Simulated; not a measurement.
Crystal: BaLiF3.

```
CELL_PARAMETERS angstrom
3.98858 0.00000 0.00000
0.00000 3.98858 0.00000
0.00000 0.00000 3.98858
ATOMIC_POSITIONS crystal
Ba 0.00000 0.00000 0.00000
F 0.50000 0.00000 0.50000
F 0.50000 0.50000 0.00000
F 0.00000 0.50000 0.50000
Li 0.50000 0.50000 0.50000
```

The cell comes from a database or a generator and needn't be the stable form of this composition.

Base run:

```yaml
Program: an electronic-structure code
Functional: r2SCAN
Potentials_or_basis: built-in PAW
Cutoff: "500 eV (not typed: the program's choice for these potentials)"
k_mesh: 7 × 7 × 7
Occupations: fermi-dirac, width 0.05 eV
Spin: no spin polarisation
```

Its results: band gap on the k mesh 7.39 eV, direct; pressure -0.4 GPa.

Q: The run is repeated on the same cell with these changes: functional from r2SCAN to PBE; cutoff from 500 eV (not typed: the program's choice for these potentials) to 420 eV (not typed: the program's choice for these potentials). What comes out?

A: Band gap on the k mesh 6.73 eV, direct; pressure 2.6 GPa.

r2SCAN gives the wider gap, since meta-GGAs in the generalised Kohn-Sham scheme recover part of the derivative discontinuity.

Caveats: spin-orbit coupling is left out, which moves the levels of the heavy elements; the PAW data sets come from PBE, with cores solved anew for the run's functional, which leaves a small shift of forces and pressure (some runs).

Wall-clock times with 5 atoms in the input: PBE band structure, 8.3 s; r2SCAN band structure, 18 s. They ran on 2 threads of Intel Xeon at 2.5 GHz (Skylake/Cascade Lake). Launch command: `dft run input.yaml --threads 2 --pin off --max-ram 5632MiB --backend cpu --events-out ev --progress --plain --runs-dir out`. Each time covers all that its run computed. The hosts were shared with other jobs. The program was a development build.
